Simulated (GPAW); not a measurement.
# Rh (Fm-3m) in GPAW: settings compared, part 2 of 2

GPAW 26.7.0.

### 4 Single point, PBE

The input, run.py:

```python
from ase.dft.bandgap import bandgap
from ase.io import read, write
from ase.units import GPa
from gpaw import GPAW, PW

atoms = read('Rh.xyz')

calc = GPAW(mode=PW(500),
            xc='PBE',
            kpts={'size': (12, 12, 12), 'gamma': True},
            occupations={'name': 'fermi-dirac', 'width': 0.05},
            nbands=16,
            convergence={'density': 1e-05, 'energy': 1e-05},
            maxiter=100,
            txt='gpaw.txt')
atoms.calc = calc
energy = atoms.get_potential_energy()
forces = atoms.get_forces()
stress = atoms.get_stress()
calc.write('gs.gpw')
write('result.traj', atoms)
print(f'Energy: {energy:.6f} eV')
print('Forces (eV/A):')
print(forces.round(4))
print('Stress (GPa):', (stress / GPa).round(3))
print('Fermi level:', round(calc.get_fermi_level(), 4), 'eV')
print(f'Gap: {bandgap(calc)[0]:.4f} eV, direct: {bandgap(calc, direct=True)[0]:.4f} eV')
```

The input, Rh.xyz:

```xyz
1
Lattice="0.0000000000 1.8978500000 1.8978500000 1.8978500000 0.0000000000 1.8978500000 1.8978500000 1.8978500000 0.0000000000" Properties=species:S:1:pos:R:3 pbc="T T T"
Rh     0.0000000000      0.0000000000      0.0000000000
```

Potentials or basis: GPAW PAW data sets (gpaw-data 1.2.1), pw.

Command:

```sh
> OMP_NUM_THREADS=1 python run.py
```

gpaw.txt:

```text
__  _  _
 | _ |_)|_||  |
 |__||  | ||/\| - 26.7.0

Input parameters:
  mode=PW(ecut=500.0),
  convergence={'density': 1e-05, 'energy': 1e-05},
  kpts=MonkhorstPack(size=(12, 12, 12), gamma=True),
  maxiter=100,
  nbands=16,
  occupations=Occupations(name='fermi-dirac', width=0.05),
  xc=XC(name='PBE')

Diagonalizing LCAO Hamiltonian
Converting LCAO to pw mode

       Rh

Atoms  # Å, Bohr magnetons
|   | symbol |        x |        y |        z |    initial magnetic moments |
|---|--------|----------|----------|----------|-----------------------------|
| 0 |     Rh | 0.000000 | 0.000000 | 0.000000 | ( 0.0000,  0.0000,  0.0000) |

Unit cell  # Å
| periodic |        x |        y |        z |  lengths |    angles |
|----------|----------|----------|----------|----------|-----------|
|      yes | 0.000000 | 1.897850 | 1.897850 | 2.683965 | 60.000000 |
|      yes | 1.897850 | 0.000000 | 1.897850 | 2.683965 | 60.000000 |
|      yes | 1.897850 | 1.897850 | 0.000000 | 2.683965 | 60.000000 |

Number of symmetries: 48
Symmetry operations  # r_c * U_cc + t_c -> r_c
|    | kind |            matrix            |
|----|------|------------------------------|
|  0 |  σ   |  1, 0, 0,  1, 0,-1,  1,-1, 0 |
|  1 |  C2  |  1, 0, 0,  1,-1, 0,  1, 0,-1 |
|  2 |  E   |  1, 0, 0,  0, 1, 0,  0, 0, 1 |
|  3 |  σ   |  1, 0, 0,  0, 0, 1,  0, 1, 0 |
|  4 |  C4  |  1, 0,-1,  1, 0, 0,  1,-1, 0 |
|  5 |  S6  |  1, 0,-1,  1,-1, 0,  1, 0, 0 |
|  6 |  σ   |  1, 0,-1,  0, 1,-1,  0, 0,-1 |
|  7 |  C3  |  1, 0,-1,  0, 0,-1,  0, 1,-1 |
|  8 |  S6  |  1,-1, 0,  1, 0, 0,  1, 0,-1 |
|  9 |  C4  |  1,-1, 0,  1, 0,-1,  1, 0, 0 |
| 10 |  C3  |  1,-1, 0,  0,-1, 1,  0,-1, 0 |
| 11 |  σ   |  1,-1, 0,  0,-1, 0,  0,-1, 1 |
| 12 |  σ   |  0, 1, 0,  1, 0, 0,  0, 0, 1 |
| 13 |  C4  |  0, 1, 0,  0, 1,-1, -1, 1, 0 |
| 14 |  C3  |  0, 1, 0,  0, 0, 1,  1, 0, 0 |
| 15 |  S6  |  0, 1, 0, -1, 1, 0,  0, 1,-1 |
| 16 |  C2  |  0, 1,-1,  1, 0,-1,  0, 0,-1 |
| 17 |  σ   |  0, 1,-1,  0, 1, 0, -1, 1, 0 |
| 18 |  S4  |  0, 1,-1,  0, 0,-1,  1, 0,-1 |
| 19 |  C4  |  0, 1,-1, -1, 1, 0,  0, 1, 0 |
| 20 |  C3  |  0, 0, 1,  1, 0, 0,  0, 1, 0 |
| 21 |  σ   |  0, 0, 1,  0, 1, 0,  1, 0, 0 |
| 22 |  S6  |  0, 0, 1,  0,-1, 1, -1, 0, 1 |
| 23 |  C4  |  0, 0, 1, -1, 0, 1,  0,-1, 1 |
| 24 |  S4  |  0, 0,-1,  1, 0,-1,  0, 1,-1 |
| 25 |  C3  |  0, 0,-1,  0, 1,-1,  1, 0,-1 |
| 26 |  C2  |  0, 0,-1,  0,-1, 0, -1, 0, 0 |
| 27 |  S6  |  0, 0,-1, -1, 0, 0,  0,-1, 0 |
| 28 |  S4  |  0,-1, 1,  1,-1, 0,  0,-1, 0 |
| 29 |  C4  |  0,-1, 1,  0, 0, 1, -1, 0, 1 |
| 30 |  C2  |  0,-1, 1,  0,-1, 0,  1,-1, 0 |
| 31 |  σ   |  0,-1, 1, -1, 0, 1,  0, 0, 1 |
[... 62 lines left out ...]

species:
  Rh:
    name:    Rhodium
    Z:       45.0
    valence: 15
    core:    30
    charge:  0.0  # [|e|]
    compensation charges:
      type: gauss
      rc: 0.38  # [Å]
      lmax: 2
    cutoffs:
      filter: 2.48  # [Å]
      core: 2.35  # [Å]
    projectors
    | kind |    occ | energy [eV] | rcut [Å] |
    |------|--------|-------------|----------|
    |   5s |  1.000 |      -4.297 |    1.270 |
    |   4p |  6.000 |     -50.429 |    1.381 |
    |   5p |  0.000 |      -0.852 |    1.381 |
    |   4d |  8.000 |      -5.942 |    1.244 |
    |    s |        |      22.915 |    1.270 |
    |    d |        |      21.270 |    1.244 |

    Using partial waves for Rh as LCAO basis

Reference energy: -130134.647000  # eV

eigensolver:
  PPCG
  Converge bands: occupied
  niter=2

density mixing:
  MSR1-Mixer
  Pratt-step length: 0.05
  Maximum mixing coefficient: 0.75
  Old densities: 10
  SVD Regularization: 0.005
  Good broyden scale: 1.0
  Trust region scale: 1.0
  Backstep threshold: 4.0
  History deletion threshold: 6.0
  Fourier metric: weight=20.0, sigma=0.015

occupation numbers:
  Fermi-Dirac:
    width: 0.0500  # eV

poisson solver:
  ecut: 4000.0  # eV

xc functional:
  name: PBE with 2 nearest neighbor stencil

convergence criteria:
- Maximum integral of absolute [dens]ity change: 1e-05 electrons / valence electron
- Maximum [total energy] change in last 3 cyles: 1e-05 eV / valence electron
- Maximum integral of absolute [eigenst]ate change: 4e-08 eV^2 / valence electron
maximum number of iterations: 100

SCF iterations
|iter     | |      energy | eigst |  dens |
|---------|-|-------------|-------|-------|
|iter:   1| |   -7.914320 | -0.04 |       |
|iter:   2| |   -7.781005 | -2.79 | -1.10 |
|iter:   3| |   -7.310243 | -2.10 | -1.15 |
|iter:   4| |   -7.306076 | -3.59 | -2.28 |
|iter:   5| |   -7.304655 | -3.51 | -2.48 |
|iter:   6| |   -7.304640 | -6.35 | -3.56 |
|iter:   7| |   -7.304640c| -6.60 | -3.79 |
|iter:   8| |   -7.304640c| -7.65c| -5.07c|

Converged in 8 steps
Energy contributions relative to reference atoms: (reference = -130134.647000)

Energy contributions:
  Kinetic:          -2.361331
  Coulomb:           0.010477
  Zero:             -0.054521
  External:          0.000000
  Xc:               -4.895066
  Entropy:          -0.008399
  Spinorbit:         0.000000
  ----------------------------
  Free energy:      -7.308839
  Extrapolated:     -7.304640

dipole moment: (-11.480167, -11.480167, -11.480167)  # |e|*Ang

Fermi level: 11.945
Eigenvalues  # (at kpt = [-0.000, -0.000, -0.000])
| band index |      eig [eV] | occ [0-2] |
|------------|---------------|-----------|
|          0 |       -34.468 |     2.000 |
|          1 |       -34.468 |     2.000 |
|          2 |       -34.468 |     2.000 |
|          3 |         3.953 |     2.000 |
|          4 |         8.829 |     2.000 |
|          5 |         8.829 |     2.000 |
[... 8 lines left out ...]
|         14 |        44.104 |     0.000 |
|         15 |        44.104 |     0.000 |

No gap
No difference between direct/indirect transitions

Forces  # eV/Ang
|        x |        y |       z |
|----------|----------|---------|
| -0.00000 | -0.00000 | 0.00000 |  # Rh   0

Stress tensor  # eV/Ang^3
|         x |         y |         z |
|-----------|-----------|-----------|
| -0.056378 | -0.000000 | -0.000000 |
| -0.000000 | -0.056378 |  0.000000 |
| -0.000000 |  0.000000 | -0.056378 |

# Writing to gs.gpw (mode='')
```

stdout:

```text
Energy: -7.304640 eV
Forces (eV/A):
[[-0. -0.  0.]]
Stress (GPa): [-9.033 -9.033 -9.033  0.    -0.    -0.   ]
Fermi level: 11.9454 eV
Gap: 0.0000 eV, direct: 0.0000 eV
```

Results:

- Free energy: -7.3088 eV
- Pressure: 9.0 GPa
- Band gap on the k mesh: none (metal or under the smearing width)

Caveat: the cutoff is short for stress and forces, so pressures can be off by a GPa or more.

### 5 Single point, PBE

Changes to run.py since step 4:

```diff
@@ -1,3 +1,4 @@
+from ase import Atoms
 from ase.dft.bandgap import bandgap
-from ase.io import read, write
+from ase.io import write
 from ase.units import GPa
@@ -5,7 +6,12 @@
 
-atoms = read('Rh.xyz')
+atoms = Atoms(['Rh'],
+              cell=[[0.0, 1.89785, 1.89785],
+                    [1.89785, 0.0, 1.89785],
+                    [1.89785, 1.89785, 0.0]],
+              scaled_positions=[[0.0, 0.0, 0.0]],
+              pbc=True)
 
-calc = GPAW(mode=PW(500),
+calc = GPAW(mode=PW(600),
             xc='PBE',
-            kpts={'size': (12, 12, 12), 'gamma': True},
+            kpts={'size': (5, 5, 5), 'gamma': True},
             occupations={'name': 'fermi-dirac', 'width': 0.05},
@@ -13,3 +19,3 @@
             convergence={'density': 1e-05, 'energy': 1e-05},
-            maxiter=100,
+            maxiter=75,
             txt='gpaw.txt')
```

Command:

```sh
> OMP_NUM_THREADS=1 python run.py
```

The run converged, but some of its settings lie outside the range that counts as converged, so its numbers aren't taken as properties of the crystal.

Results:

```yaml
Free_energy: -7.1659 eV
Pressure: 12.1 GPa
Band_gap_on_the_k_mesh: none (metal or under the smearing width)
```

Caveat: the k mesh is coarse (spacing up to 0.57 Å⁻¹), so the values aren't converged.

### 6 Overview

| task | level | potentials or basis | cell | cutoff (eV) | smearing | eigensolver | maxiter | optimizer | fmax | max steps | other keys | gap on the mesh (eV) | pressure (GPa) |
| --- | --- | --- | --- | --- | --- | --- | --- | --- | --- | --- | --- | --- | --- |
| relaxation of cell and atoms | BLYP | PAW data sets generated in the run's folder for this functional, pw | relaxed to 10 GPa | 600 | fermi-dirac 0.05 eV | davidson | 150 | FIRE | 0.01 eV/Å | 40 | - | none | 10.0 |
| single point | PBE | GPAW PAW data sets (gpaw-data 1.2.1), pw | as given | 600 | gaussian 0.012 eV | - | 150 | - | - | - | - | none | 9.2 |
| single point | PBE | GPAW PAW data sets (gpaw-data 1.2.1), pw | as given | 500 | fermi-dirac 0.05 eV | - | 100 | - | - | - | several, not listed | none | 9.0 |

Alike in all rows: no spin polarisation; k mesh 12 × 12 × 12.

Caveats: the real-space grid changes only in steps as the cell moves (some runs); the cutoff is short for stress and forces, so pressures can be off by a GPa or more (some runs).

Total energies depend on the potentials used, so only differences within one code and one set of settings carry meaning.
